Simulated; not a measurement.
# GaAs (Imm2): settings compared

Aim: see how the results for GaAs move with the level of theory and the settings. Levels: PBE, LDA. Tasks: single point, relaxation of cell and atoms.

Program: an electronic-structure code. These are calculated values, not measurements. Logs are shortened: lines on timing, memory, paths and dates and some standing lists are left out, and cuts for length are marked.

**1. The crystal as given**

It takes space group Imm2 (No. 44, orthorhombic). The conventional cell has a = 4.956 Å, b = 5.263 Å, c = 2.970 Å, α = 90.00°, β = 90.00°, γ = 90.00°. Around As (site symmetry mm2) lie 4 Ga at 2.67 to 2.69 Å and 2 As at 2.97 Å. Ga (site symmetry mm2) has 4 As at 2.67 to 2.69 Å and 2 Ga at 2.97 Å as nearest neighbours.

Measurements of this composition are mostly on another form, of space group No. 216.

**2. Single point, PBE**

Input file input.yaml:

```yaml
crystal:
  lattice:
    - [-2.47805, 2.631704, 1.484833]
    - [2.47805, -2.631704, 1.484833]
    - [2.47805, 2.631704, -1.484833]
  atoms:
    - { symbol: As, position: [0.952416, 0.952416, 0.0] }
    - { symbol: Ga, position: [0.602063, 0.102063, 0.5] }
hamiltonian:
  xc: pbe
  pseudopotentials: { kind: paw }
kpoints:
  mp_grid: { grid: [10, 10, 10] }
scf:
  occupations: { method: gaussian, width: 0.011 }
output:
  forces: true
  stress: true
  eigenvalues: true
```

Potentials or basis: built-in PAW.

Command:

```console
> dft run input.yaml --threads 2 --pin off --max-ram 5632MiB --backend cpu --events-out ev --progress --plain --runs-dir out
```

Log:

```text
Warning: RAYON_NUM_THREADS=2 ignored (pool sized by the plan → 2); use --threads N
Engine: dft, aarch64-unknown-linux-gnu
Pseudopotentials: kind: paw
Pseudopotential: As, paw, valence charge 15, recommended cutoff 420 eV (normal), As.paw
Pseudopotential: Ga, paw, valence charge 13, recommended cutoff 420 eV (normal), Ga.paw
Functional definition: PBE
  parameter kappa = 0.804
  parameter beta = 0.06672455060314922
  exchange = pbe_x(kappa = kappa, mu = beta*pi^2/3)
  correlation = pbe_c(beta = beta)
Crystal: 2 atoms, lattice volume = 38.733 Å³
Basis set: ecut = 420 eV, 777 PW (Γ), exchange–correlation on 54×54×54 points (8 copies of the dense FFT grid, shifted against one another)
Bands: 18, of which v1, the nominal top of the filled ones, is band 14 counted from 1 (13 counted from 0)
Symmetry: 4 space group operations
Space group: Imm2 (ITA 44), of the structure as read, at distance tolerance 3.4e-5 Å
k-points: 171 of 1000 (time reversal used)
Non-local potential: As, projectors of the file, l = 0: 2, l = 1: 2, l = 2: 3, l = 3: 1
Non-local potential: Ga, projectors of the file, l = 0: 2, l = 1: 2, l = 2: 3, l = 3: 1
PAW form: soft (Blöchl's): semilocal exchange-correlation on the pseudo side does not see the compensation charge
PAW one-centre angular grid: As, 590 points (default); XC on 64 Gauss nodes
PAW one-centre angular grid: Ga, 590 points (default); XC on 64 Gauss nodes
Initial density: superposition of atomic densities (neutral atoms: chi_scale 0, normalization atom), corrected by the library's trained network
Initial wavefunctions: pseudopotential atomic-orbital guess
Functional: x = pbe(κ = 0.804, μ = 0.2195149727645171), c = pbe(β = 0.06672455060314922)
SCF iter   1: F=—  HF=-8639.132093 eV  |F-HF|=—  |Δ(HF+E_count)|=         —  Δρ=2.05e-3  dr2=2.04e-3  ethr=1.77e-3  ⟨swp⟩=6.0  Hψ=14199  notcnv=0
preconditioner: auto → Kerker (q_TF=auto, 2.585 Å⁻¹)  [metal: Δε(μ)=0.002 eV  Ē_g=15.128 eV  σ=0.011 eV  W_gap=0.11  n_scr=16 (ndim 8)  ℏωp=25.3 eV  f_vac=0.000  D(μ)=1.54/eV (n_scr^D=16)]
SCF iter   2: F=—  HF=-8639.131379 eV  |F-HF|=—  |Δ(HF+E_count)|=   7.14e-4  Δρ=1.23e-3  dr2=6.80e-4  ethr=7.30e-6  ⟨swp⟩=2.2  Hψ=5445  notcnv=0  defer=17
SCF iter   3: F=—  HF=-8639.131278 eV  |F-HF|=—  |Δ(HF+E_count)|=   1.00e-4  Δρ=2.24e-4  dr2=1.91e-5  ethr=2.43e-6  ⟨swp⟩=2.0  Hψ=4404  notcnv=0  defer=17
SCF iter   4: F=—  HF=-8639.131265 eV  |F-HF|=—  |Δ(HF+E_count)|=   1.36e-5  Δρ=1.26e-4  dr2=6.66e-6  ethr=6.84e-8  ⟨swp⟩=2.0  Hψ=5373  notcnv=0  defer=17
SCF iter   5: F=—  HF=-8639.131265 eV  |F-HF|=—  |Δ(HF+E_count)|=   1.13e-7  Δρ=5.20e-5  dr2=9.10e-7  ethr=2.38e-8  ⟨swp⟩=2.5  Hψ=5495  notcnv=0  defer=17
SCF iter   6: F=—  HF=-8639.131265 eV  |F-HF|=—  |Δ(HF+E_count)|=   1.60e-7  Δρ=1.55e-5  dr2=7.04e-8  ethr=3.57e-10  ⟨swp⟩=3.6  Hψ=13506  notcnv=0
SCF iter   7: F=-8639.131265 eV  HF=-8639.131265 eV  |F-HF|=3.01e-9  |Δ(HF+E_count)|=   3.26e-8  Δρ=6.79e-6  dr2=1.25e-8  ethr=2.51e-10  ⟨swp⟩=4.4  Hψ=10981  notcnv=0
SCF 1 converged in 7 iterations: F = -8639.131265 eV  dr2 = 1.25e-8
SCF converged after 7 iterations
Free energy (F): -8639.131265 eV
Harris-Foulkes:  -8639.131265 eV  (|F-HF|=3.01e-9)
Internal energy: -8639.131101 eV  (E = F + TS)
E sigma→0 (E₀):  -8639.131183 eV
Entropy (-TS):   -0.000164 eV (-0.082 meV/atom)
Fermi energy:    10.595403 eV
--- Per-component energies (eV) ---
  E_band       = -252.973748
  E_kinetic    = 217.255609
  E_local      = -3344.683033  (includes V_loc(G=0)·N_el)
  E_nonlocal   = -247.281135
  E_hartree    = 1717.311612
  E_xc         = -148.301746
  E_vxc        = -137.092266  (∫ρ·V_xc dr)
  E_paw        = -3821.948765  (= ΣΔE_a)
  E_vpaw       = -175.796237  (= ΣTr[D̂ρ^β])
  E_aug_tail   = -0.000102  (compensation charges beyond the density's cutoff)
  E_ewald      = -3011.483541
  E_smearing   = -0.000164  (= −TS)
  E_closure    = 0.000000  (closes the sum)
  Σ components = -8639.131265   (vs F -8639.131265, Δ=0.00e0)
--- Forces (eV/Å), atoms counted from 1 ---
  atom   1  As     0.00000000    -0.00000000    -0.00574840
  atom   2  Ga     0.00000000     0.00000000     0.00574970
  max |Σ_I F_I| component: 1.30e-6 eV/Å
--- Stress (GPa, compression-positive) ---
        0.445371       0.000000      -0.000000
        0.000000      -0.815362      -0.000000
       -0.000000      -0.000000       0.133312
  P = ⅓ Tr σ = -0.0789 GPa (-0.789 kbar)
--- Band table (eV; the first three rows and the last of 171) ---
  k-point 0: bands = ["-25.1709", "-25.1403", "-25.1268", "-25.1016", "-25.0991", "-4.4545", "-4.3062", "-4.2967", "-4.2679", "-4.2501", "-2.8137", "7.5697", "8.3108", "8.6670", "14.5889", "14.8875", "18.2270", "19.2013"]
  k-point 1: bands = ["-25.1709", "-25.1403", "-25.1268", "-25.1016", "-25.0989", "-4.4521", "-4.3040", "-4.2998", "-4.2677", "-4.2495", "-2.7216", "6.3827", "8.6064", "9.4687", "14.8029", "15.0661", "17.4738", "18.6293"]
  k-point 2: bands = ["-25.1709", "-25.1402", "-25.1267", "-25.1018", "-25.0984", "-4.4468", "-4.3083", "-4.2980", "-4.2680", "-4.2476", "-2.4521", "4.8582", "8.9224", "10.4993", "14.5581", "15.8268", "16.5823", "17.7835"]
  k-point 170: bands = ["-25.1709", "-25.1396", "-25.1259", "-25.1032", "-25.0954", "-4.4831", "-4.4376", "-4.2570", "-4.2457", "-4.2376", "-0.0884", "4.7075", "4.9493", "5.2168", "13.4358", "16.8167", "21.3229", "21.7088"]
```

Run time: 6.8 s. Hardware: 2 threads of Arm Neoverse V1, shared host; peak memory 0.42 GiB.

Results:

```
Free energy            : -8639.1313 eV
Pressure               : -0.1 GPa
Largest force          : 0.006 eV/Å
Band gap on the k mesh : none (metal or under the smearing width)
```

Forces in eV/Å, atoms in the order of the input:
```
As   0.000  0.000 -0.006
Ga   0.000  0.000  0.006
```

**3. Relaxation of cell and atoms, PBE**

Edit input.yaml of step 2 so:

```diff
@@ -14,3 +14,3 @@
 scf:
-  occupations: { method: gaussian, width: 0.011 }
+  occupations: { method: fermi_dirac, width: 0.05 }
 output:
@@ -19 +19,5 @@
   eigenvalues: true
+relax:
+  f_tol: 0.01
+  max_steps: 40
+  cell: { stress_tol: 0.05 }
```

Potentials or basis: built-in PAW.

Command:

```console
> dft run input.yaml --threads 2 --pin off --max-ram 5632MiB --backend cpu --events-out ev --progress --plain --runs-dir out
```

It took 73 s on 2 threads of Arm Neoverse V1, shared host; peak memory 0.45 GiB.

Results (log left out):

| Quantity | Value |
| --- | --- |
| Free energy | -8639.1515 eV |
| Relaxed volume | 19.28 Å³/atom |
| Relaxed cell | a = 3.922 Å, b = 3.922 Å, c = 3.922 Å, α = 97.93°, β = 97.85°, γ = 136.51° |
| Space group after relaxing (to 0.05 Å) | I-4m2 (No. 119) |
| Energy gained by relaxing | 7.4 meV/atom |
| Ionic steps | 9 |
| Pressure after relaxing | 0.0 GPa |
| Band gap on the k mesh | none (metal or under the smearing width) |

Step by step:
| step | energy change (eV) | largest force (eV/Å) | volume (Å³) |
| --- | --- | --- | --- |
| 1 | 0.0000 | 0.0158 | 38.73 |
| 2 | -0.0022 | 0.0419 | 38.71 |
| 3 | -0.0024 | 0.0827 | 38.44 |
| 4 | -0.0030 | 0.1030 | 38.84 |
| 5 | -0.0118 | 0.0189 | 38.68 |
| 6 | -0.0146 | 0.0057 | 38.33 |
| 7 | -0.0149 | 0.0013 | 38.59 |
| 8 | -0.0149 | 0.0004 | 38.56 |
| 9 | -0.0149 | 0.0003 | 38.56 |

Final structure:
```cif
data_structure
_symmetry_space_group_name_H-M 'P 1'
_symmetry_Int_Tables_number 1
_cell_length_a 3.9220
_cell_length_b 3.9220
_cell_length_c 3.9220
_cell_angle_alpha 97.928
_cell_angle_beta 97.850
_cell_angle_gamma 136.510
_cell_volume 38.56
loop_
_atom_site_label
_atom_site_type_symbol
_atom_site_fract_x
_atom_site_fract_y
_atom_site_fract_z
_atom_site_occupancy
As1 As 0.90296 0.90296 0.00000 1
Ga1 Ga 0.65152 0.15152 0.50000 1
```

Levels at points of the mesh, in eV from the Fermi level:
| k point | band 11 | band 12 | band 13 | band 14 | band 15 | band 16 | band 17 | band 18 |
| --- | --- | --- | --- | --- | --- | --- | --- | --- |
| (0.00, 0.00, 0.00) | -13.44 | -3.30 | -2.25 | -2.25 | 3.86 | 4.77 | 8.05 | 8.06 |
| (0.00, 0.00, -0.50) | -12.04 | -8.65 | -0.46 | 2.23 | 2.28 | 2.63 | 4.48 | 8.93 |
| (0.00, -0.50, 0.00) | -9.65 | -5.88 | -2.36 | -1.66 | -1.34 | 2.87 | 3.76 | 5.91 |
| (0.00, -0.50, -0.50) | -9.65 | -5.89 | -2.35 | -1.65 | -1.32 | 2.85 | 3.75 | 5.89 |
| (-0.50, -0.50, -0.50) | -10.81 | -6.04 | -5.57 | -5.57 | 3.61 | 6.38 | 10.77 | 10.77 |

Caveat: the plane-wave basis is chosen anew once the cell has moved, so the energies of steps on either side of that aren't comparable.

**4. Relaxation of cell and atoms, LDA**

Edit input.yaml of step 3 so:

```diff
@@ -9,3 +9,3 @@
 hamiltonian:
-  xc: pbe
+  xc: lda
   pseudopotentials: { kind: paw }
```

Command:

```console
> dft run input.yaml --threads 2 --pin off --max-ram 5632MiB --backend cpu --events-out ev --progress --plain --runs-dir out
```

Wall time 60 s (2 threads of Arm Neoverse V1, shared host); peak memory 0.44 GiB.

It converged, with:

- Free energy: -8480.6929 eV
- Relaxed volume: 17.81 Å³/atom
- Relaxed cell: a = 3.824 Å, b = 3.824 Å, c = 3.824 Å, α = 97.83°, β = 97.77°, γ = 136.76°
- Space group after relaxing (to 0.05 Å): I-4m2 (No. 119)
- Energy gained by relaxing: 38.0 meV/atom
- Ionic steps: 8
- Pressure after relaxing: 0.0 GPa
- Band gap on the k mesh: none (metal or under the smearing width)

Step by step:
```
step  energy change (eV)  largest force (eV/Å)  volume (Å³)
   1              0.0000                0.0294        38.73
   2             -0.0530                0.0363        34.73
   3             -0.0624                0.0588        35.72
   4             -0.0709                0.0660        35.93
   5             -0.0752                0.0413        35.74
   6             -0.0766                0.0020        35.62
   7             -0.0766                0.0006        35.62
   8             -0.0760                0.0006        35.62
```

Final structure:
```xyz
2
Lattice="-2.5133 2.5148 1.4091 2.5133 -2.5148 1.4091 2.5133 2.5148 -1.4091" Properties=species:S:1:pos:R:3 pbc="T T T"
As    0.0000    0.0000    2.5442
Ga    0.0000    2.5148    0.4274
```

Levels at points of the mesh, in eV from the Fermi level:
```
              k point  band 12  band 13  band 14  band 15  band 16  band 17
   (0.00, 0.00, 0.00)    -3.26    -2.50    -2.49     3.72     5.28     8.43
  (0.00, 0.00, -0.50)    -9.23    -0.51     2.24     2.25     2.81     4.85
  (0.00, -0.50, 0.00)    -6.32    -2.47    -1.79    -1.47     2.76     3.97
 (0.00, -0.50, -0.50)    -6.33    -2.46    -1.78    -1.46     2.75     3.96
(-0.50, -0.50, -0.50)    -6.38    -6.08    -6.08     3.98     6.69    11.45
```

Caveat: the plane-wave basis is chosen anew once the cell has moved, so the energies of steps on either side of that aren't comparable; the PAW data sets come from PBE, with cores solved anew for the run's functional, which leaves a small shift of forces and pressure.

**5. The runs side by side**

| task | level | cell | smearing | gap on the mesh (eV) | pressure (GPa) | relaxed volume (Å³/atom) |
| --- | --- | --- | --- | --- | --- | --- |
| single point | PBE | as given | gaussian 0.011 eV | none | -0.1 | - |
| relaxation of cell and atoms | PBE | relaxed | fermi-dirac 0.05 eV | none | 0.0 | 19.28 |
| relaxation of cell and atoms | LDA | relaxed | fermi-dirac 0.05 eV | none | 0.0 | 17.81 |

Alike in all rows: potentials or basis built-in PAW; no spin polarisation; k mesh 10 × 10 × 10; cutoff (eV) 420.

Caveats: the plane-wave basis is chosen anew once the cell has moved, so the energies of steps on either side of that aren't comparable (some runs); the PAW data sets come from PBE, with cores solved anew for the run's functional, which leaves a small shift of forces and pressure (some runs).

Total energies depend on the potentials used, so only differences within one code and one set of settings carry meaning.
